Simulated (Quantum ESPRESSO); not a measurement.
# NbRh (P4/mmm) in Quantum ESPRESSO: single point with PBEsol

Aim: the single point of NbRh with PBEsol.

Everything below comes from runs of Quantum ESPRESSO 7.5. Logs are shortened: lines on timing, memory, paths and dates and some standing lists are left out, and cuts for length are marked.

## (1) The structure

It takes space group P4/mmm (No. 123, tetragonal). The conventional cell has a = 2.842 Å, b = 2.842 Å, c = 3.809 Å, α = 90.00°, β = 90.00°, γ = 90.00°. Around Rh (site symmetry 4/mmm) lie 8 Nb at 2.77 Å and 4 Rh at 2.84 Å. Nb (site symmetry 4/mmm) has 8 Rh at 2.77 Å and 4 Nb at 2.84 Å as nearest neighbours.

## (2) Single point, PBEsol

run.py

```python
import numpy as np
from ase.calculators.espresso import Espresso, EspressoProfile
from ase.io import read

atoms = read('POSCAR')

input_data = {
    'control': {'calculation': 'scf', 'prefix': 'pwscf', 'outdir': './tmp', 'tprnfor': True, 'tstress': True, 'disk_io': 'nowf'},
    'system': {'ecutwfc': 45.0, 'ecutrho': 360.0, 'nbnd': 21, 'occupations': 'smearing', 'smearing': 'fd', 'degauss': 0.00367493},
    'electrons': {'conv_thr': 4e-10, 'electron_maxstep': 120, 'mixing_beta': 0.5},
}
pseudopotentials = {'Rh': 'rh_pbesol_v1.4.uspp.F.UPF', 'Nb': 'nb_pbesol_v1.uspp.F.UPF'}
profile = EspressoProfile(command='mpirun -n 2 pw.x -nk 2', pseudo_dir='pseudo')
dft = Espresso(profile=profile, input_data=input_data, pseudopotentials=pseudopotentials, kpts=(9, 9, 7), koffset=(0, 0, 0))
atoms.calc = dft

print(f'energy {atoms.get_potential_energy():.8f} eV')
print('forces (eV/A)')
print(np.round(atoms.get_forces(), 6))
print('stress (eV/A^3, Voigt)')
print(np.round(atoms.get_stress(), 8))
print(f'Fermi level {dft.get_fermi_level():.4f} eV')
```

POSCAR

```
NbRh
1.0
    2.8420000000      0.0000000000      0.0000000000
    0.0000000000      2.8420000000      0.0000000000
    0.0000000000      0.0000000000      3.8090000000
Rh Nb
1 1
Direct
    0.5000000000      0.5000000000      0.5000000000
    0.0000000000      0.0000000000      0.0000000000
```

Potentials or basis: GBRV 1.5 PBEsol.

Run with:

```sh
OMP_NUM_THREADS=1 python run.py
```

Log:

```text
energy -3934.10687527 eV
forces (eV/A)
[[0. 0. 0.]
 [0. 0. 0.]]
stress (eV/A^3, Voigt)
[ 0.01518082  0.01518082 -0.00630774 -0.         -0.         -0.        ]
Fermi level 20.1729 eV
```

espresso.pwi:

```text
&CONTROL
   calculation      = 'scf'
   tstress          = .true.
   tprnfor          = .true.
   outdir           = './tmp'
   prefix           = 'pwscf'
   disk_io          = 'nowf'
   pseudo_dir       = 'pseudo'
/
&SYSTEM
   nbnd             = 21
   ecutwfc          = 45.0
   ecutrho          = 360.0
   occupations      = 'smearing'
   degauss          = 0.00367493
   smearing         = 'fd'
   ntyp             = 2
   nat              = 2
   ibrav            = 0
/
&ELECTRONS
   electron_maxstep = 120
   conv_thr         = 4e-10
   mixing_beta      = 0.5
/
&IONS
/
&CELL
/
&FCP
/
&RISM
/
ATOMIC_SPECIES
Rh 102.9055 rh_pbesol_v1.4.uspp.F.UPF
Nb 92.90637 nb_pbesol_v1.uspp.F.UPF

K_POINTS automatic
9 9 7  0 0 0

CELL_PARAMETERS angstrom
2.84200000000000 0.00000000000000 0.00000000000000
0.00000000000000 2.84200000000000 0.00000000000000
0.00000000000000 0.00000000000000 3.80900000000000

ATOMIC_POSITIONS angstrom
Rh 1.4210000000 1.4210000000 1.9045000000  
Nb 0.0000000000 0.0000000000 0.0000000000
```

espresso.pwo:

```text
This program is part of the open-source Quantum ESPRESSO suite
     for quantum simulation of materials; please cite
         "P. Giannozzi et al., J. Phys.:Condens. Matter 21 395502 (2009);
         "P. Giannozzi et al., J. Phys.:Condens. Matter 29 465901 (2017);
         "P. Giannozzi et al., J. Chem. Phys. 152 154105 (2020);
     in publications or presentations arising from this work. More details at

Warning: card &CELL ignored
Warning: card &FCP ignored
Warning: card &RISM ignored

     Message from routine setup:
     using ibrav=0 with symmetry is DISCOURAGED, use correct ibrav instead

     K-points division:     npool     =       2
     Subspace diagonalization in iterative solution of the eigenvalue problem:
     a serial algorithm will be used

     G-vector sticks info
     --------------------
     sticks:   dense  smooth     PW     G-vecs:    dense   smooth      PW
     Sum         829     421    137                23927     8515    1513

     Using Slab Decomposition

     bravais-lattice index     =            0
     lattice parameter (alat)  =       5.3706  a.u.
     unit-cell volume          =     207.6136 (a.u.)^3
     number of atoms/cell      =            2
     number of atomic types    =            2
     number of electrons       =        28.00
     number of Kohn-Sham states=           21
     kinetic-energy cutoff     =      45.0000  Ry
     charge density cutoff     =     360.0000  Ry
     scf convergence threshold =      4.0E-10
     mixing beta               =       0.5000
     number of iterations used =            8  plain     mixing
     Exchange-correlation= SLA  PW   PSX  PSC
                           (   1   4  10   8   0   0   0)

     celldm(1)=   5.370602  celldm(2)=   0.000000  celldm(3)=   0.000000
     celldm(4)=   0.000000  celldm(5)=   0.000000  celldm(6)=   0.000000

     crystal axes: (cart. coord. in units of alat)
               a(1) = (   1.000000   0.000000   0.000000 )
               a(2) = (   0.000000   1.000000   0.000000 )
               a(3) = (   0.000000   0.000000   1.340253 )

     reciprocal axes: (cart. coord. in units 2 pi/alat)
               b(1) = (  1.000000  0.000000  0.000000 )
               b(2) = (  0.000000  1.000000  0.000000 )
               b(3) = (  0.000000  0.000000  0.746128 )

     PseudoPot. # 1 for Rh read from file:
     rh_pbesol_v1.4.uspp.F.UPF
     Pseudo is Ultrasoft + core correction, Zval = 15.0
     Generated by new atomic code, or converted to UPF format
     Using radial grid of  969 points,  7 beta functions with:
                l(1) =   0
                l(2) =   0
                l(3) =   1
                l(4) =   1
                l(5) =   2
                l(6) =   2
                l(7) =   2
     Q(r) pseudized with  8 coefficients,  rinner =    1.200   1.200   1.200
                                                       1.200   1.200

     PseudoPot. # 2 for Nb read from file:
     nb_pbesol_v1.uspp.F.UPF
     Pseudo is Ultrasoft + core correction, Zval = 13.0
     Generated by new atomic code, or converted to UPF format
     Using radial grid of  887 points,  6 beta functions with:
                l(1) =   0
                l(2) =   0
                l(3) =   1
                l(4) =   1
                l(5) =   2
                l(6) =   2
     Q(r) pseudized with  6 coefficients,  rinner =    1.000   1.000   1.000
                                                       1.000   1.000

     atomic species   valence    mass     pseudopotential
     Rh               15.00   102.90550     Rh( 1.00)
     Nb               13.00    92.90637     Nb( 1.00)

     16 Sym. Ops., with inversion, found

   Cartesian axes

     site n.     atom                  positions (alat units)
         1        Rh     tau(   1) = (   0.5000000   0.5000000   0.6701267  )
         2        Nb     tau(   2) = (   0.0000000   0.0000000   0.0000000  )

     number of k points=    60  Fermi-Dirac smearing, width (Ry)=  0.0037
                       cart. coord. in units 2pi/alat
        k(    1) = (   0.0000000   0.0000000   0.0000000), wk =   0.0035273
        k(    2) = (   0.0000000   0.0000000   0.1065897), wk =   0.0070547
        k(    3) = (   0.0000000   0.0000000   0.2131793), wk =   0.0070547
        k(    4) = (   0.0000000   0.0000000   0.3197690), wk =   0.0070547
        k(    5) = (   0.0000000   0.1111111   0.0000000), wk =   0.0141093
        k(    6) = (   0.0000000   0.1111111   0.1065897), wk =   0.0282187
[... 52 lines left out ...]
        k(   59) = (   0.4444444   0.4444444   0.2131793), wk =   0.0282187
        k(   60) = (   0.4444444   0.4444444   0.3197690), wk =   0.0282187

     Dense  grid:    23927 G-vectors     FFT dimensions: (  36,  36,  45)

     Smooth grid:     8515 G-vectors     FFT dimensions: (  24,  24,  32)

     Initial potential from superposition of free atoms

     starting charge      27.4974, renormalised to      28.0000

     negative rho (up, down):  5.246E-02 0.000E+00
     Starting wfcs are   25 randomized atomic wfcs

     Self-consistent Calculation

     iteration #  1     ecut=    45.00 Ry     beta= 0.50
     Davidson diagonalization with overlap
     ethr =  1.00E-02,  avg # of iterations =  3.9

     negative rho (up, down):  5.458E-02 0.000E+00

     total energy              =    -289.06446749 Ry
     estimated scf accuracy    <       0.46455204 Ry

     iteration #  2     ecut=    45.00 Ry     beta= 0.50
     Davidson diagonalization with overlap
     ethr =  1.66E-03,  avg # of iterations =  2.0

     negative rho (up, down):  5.525E-02 0.000E+00

     total energy              =    -289.15078314 Ry
     estimated scf accuracy    <       0.00662048 Ry

     iteration #  3     ecut=    45.00 Ry     beta= 0.50
     Davidson diagonalization with overlap
     ethr =  2.36E-05,  avg # of iterations =  4.9

     negative rho (up, down):  5.558E-02 0.000E+00

     total energy              =    -289.15135294 Ry
     estimated scf accuracy    <       0.00124814 Ry

     iteration #  4     ecut=    45.00 Ry     beta= 0.50
     Davidson diagonalization with overlap
     ethr =  4.46E-06,  avg # of iterations =  2.4
[... 28 lines left out ...]
     negative rho (up, down):  5.568E-02 0.000E+00

     total energy              =    -289.15154735 Ry
     estimated scf accuracy    <       0.00000005 Ry

     iteration #  8     ecut=    45.00 Ry     beta= 0.50
     Davidson diagonalization with overlap
     ethr =  1.76E-10,  avg # of iterations =  1.7

     negative rho (up, down):  5.568E-02 0.000E+00

     total energy              =    -289.15154736 Ry
     estimated scf accuracy    <          1.8E-09 Ry

     iteration #  9     ecut=    45.00 Ry     beta= 0.50
     Davidson diagonalization with overlap
     ethr =  6.60E-12,  avg # of iterations =  2.1

     negative rho (up, down):  5.568E-02 0.000E+00

     End of self-consistent calculation

          k = 0.0000 0.0000 0.0000 (  1051 PWs)   bands (ev):

   -34.5736 -26.2190 -26.0237 -26.0237 -10.6754 -10.1449 -10.1449  13.0464
    14.6616  15.1466  17.9184  17.9184  19.2537  19.4971  21.3974  24.3761
    24.3761  24.6054  24.6396  32.2176  32.2176

          k = 0.0000 0.0000 0.1066 (  1051 PWs)   bands (ev):

   -34.5744 -26.2166 -26.0235 -26.0235 -10.6951 -10.1462 -10.1462  13.3469
    14.8388  15.2667  18.0271  18.0271  19.0112  19.5276  21.0694  23.9043
    23.9043  23.9172  24.5379  33.0220  33.0220

          k = 0.0000 0.0000 0.2132 (  1059 PWs)   bands (ev):

   -34.5761 -26.2112 -26.0229 -26.0229 -10.7392 -10.1493 -10.1493  14.1674
    15.2895  15.5965  18.3118  18.3118  18.4217  19.5986  20.1084  22.5603
    22.9594  22.9594  24.3850  34.9490  34.9490

          k = 0.0000 0.0000 0.3198 (  1056 PWs)   bands (ev):

   -34.5775 -26.2069 -26.0224 -26.0224 -10.7743 -10.1518 -10.1518  15.1331
    15.7324  15.9827  17.8406  18.6040  18.6040  18.9330  19.6583  21.6289
    22.2353  22.2353  24.2609  36.0502  37.1848

          k = 0.0000 0.1111 0.0000 (  1055 PWs)   bands (ev):

   -34.5607 -26.2156 -26.0498 -26.0213 -10.6664 -10.2705 -10.1350  13.3678
    14.8752  15.3729  17.7744  18.0101  19.3465  19.4233  21.3919  22.4308
    24.0684  24.2405  26.8110  31.0992  33.0642
[... 309 lines left out ...]
   -34.3533 -26.2226 -26.2223 -26.1675 -10.9738 -10.9691 -10.4790  14.7283
    14.8863  15.3241  15.3805  20.3258  21.4169  22.9931  23.5518  23.6134
    23.9162  24.0204  26.3563  31.8121  32.5586

          k = 0.4444 0.4444 0.1066 (  1050 PWs)   bands (ev):

   -34.3527 -26.2221 -26.2220 -26.1690 -10.9767 -10.9729 -10.4905  14.9614
    15.0753  15.5064  15.5880  20.2254  21.0939  21.3861  22.0280  23.7840
    25.1644  25.4421  26.8810  30.6037  32.6629

          k = 0.4444 0.4444 0.2132 (  1055 PWs)   bands (ev):

   -34.3514 -26.2211 -26.2208 -26.1726 -10.9833 -10.9812 -10.5163  15.5351
    15.6406  16.0351  16.1635  19.5789  19.6717  20.2308  20.9912  23.4056
    25.5800  27.4103  28.5601  29.4586  31.7790

          k = 0.4444 0.4444 0.3198 (  1062 PWs)   bands (ev):

   -34.3504 -26.2204 -26.2198 -26.1755 -10.9886 -10.9879 -10.5370  16.0558
    16.4564  16.7968  16.9107  18.3412  18.4405  19.1741  20.7761  22.9967
    25.6626  28.6712  29.3060  30.4503  30.6901

     the Fermi energy is    20.1729 ev

!    total energy              =    -289.15154736 Ry
     estimated scf accuracy    <          4.2E-11 Ry
     smearing contrib. (-TS)   =      -0.00090016 Ry
     internal energy E=F+TS    =    -289.15064720 Ry

     The total energy is F=E-TS. E is the sum of the following terms:
     one-electron contribution =     -40.59923478 Ry
     hartree contribution      =      41.12584601 Ry
     xc contribution           =     -48.14801259 Ry
     ewald contribution        =    -241.52924585 Ry

     convergence has been achieved in   9 iterations

     negative rho (up, down):  5.568E-02 0.000E+00

     Forces acting on atoms (cartesian axes, Ry/au):

     atom    1 type  1   force =     0.00000000    0.00000000    0.00000000
     atom    2 type  2   force =     0.00000000    0.00000000    0.00000000

     Total force =     0.000000     Total SCF correction =     0.000000

     Computing stress (Cartesian axis) and pressure

     negative rho (up, down):  5.568E-02 0.000E+00
          total   stress  (Ry/bohr**3)                   (kbar)     P=      -12.85
  -0.00016534   0.00000000   0.00000000          -24.32        0.00        0.00
   0.00000000  -0.00016534   0.00000000            0.00      -24.32        0.00
   0.00000000   0.00000000   0.00006870            0.00        0.00       10.11

=------------------------------------------------------------------------------=
   JOB DONE.
=------------------------------------------------------------------------------=
```

Wall time 11 s (2 MPI ranks of Arm Neoverse V2, shared host); peak memory 0.3 GiB.

Results:

```
Free energy            : -3934.1072 eV
Pressure               : -1.3 GPa
Band gap on the k mesh : none (metal or under the smearing width)
```

Levels at points of the mesh, in eV from the Fermi level:
| k point | band 12 | band 13 | band 14 | band 15 | band 16 | band 17 |
| --- | --- | --- | --- | --- | --- | --- |
| (0.00, 0.00, 0.00) | -2.25 | -0.92 | -0.68 | 1.22 | 4.20 | 4.20 |

## (3) For comparison

An earlier run on the cell as given: functional PBEsol; potentials or basis GBRV 1.5 PBEsol; cutoff 612 eV; density cutoff 4898 eV; k mesh 9 × 9 × 7; occupations fermi-dirac, width 0.05 eV; no spin polarisation.

* Pressure: -1.3 GPa
* Band gap on the k mesh: none (metal or under the smearing width)
